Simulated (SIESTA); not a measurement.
InTe:

```
Te In
1.0
     0.00000    3.08000    3.08000
     3.08000    0.00000    3.08000
     3.08000    3.08000    0.00000
Te In
1 1
Direct
  0.50000 0.50000 0.50000
  0.00000 0.00000 0.00000
```

Base run:

* Program: SIESTA 5.4.2
* Functional: vdW-DF-cx
* Potentials or basis: PseudoDojo 0.4 standard (PBE files)
* Basis: DZP (energy shift 0.003 Ry; two zetas on semicore shells)
* Grid cutoff: 500 Ry
* Energy shift: 0.003 Ry
* k mesh: 8 × 8 × 8
* Occupations: fermi-dirac, width 0.05 eV
* Spin: no spin polarisation

Its results: band gap on the k mesh none (metal or under the smearing width); pressure 1.9 GPa.

Problem. After a change of settings the same cell gave: band gap on the k mesh none (metal or under the smearing width); pressure 7.8 GPa. Which change was it?
A. functional from vdW-DF-cx to BLYP
B. functional from vdW-DF-cx to AM05; potentials or basis from PseudoDojo 0.4 standard (PBE files) to PseudoDojo 0.4 standard (PBEsol files)
C. functional from vdW-DF-cx to PBE

Solution. A.

Caveats: the potentials were made for another functional, which shifts forces and pressure; spin-orbit coupling is left out, which moves the levels of the heavy elements; the basis of atomic orbitals isn't converged, which shifts pressures, moduli and gaps.

Wall times with 2 atoms in the input: PBE single point, 34 s; BLYP band structure, 76 s; AM05 band structure, 76 s; vdW-DF-cx band structure, 99 s. They ran on one thread of Arm Neoverse N1 or Arm Neoverse V2. Launch command of the longest: `siesta < InTe.fdf > InTe.out 2>&1`. This isn't a like-for-like benchmark. The hosts were shared, so the times are rough.
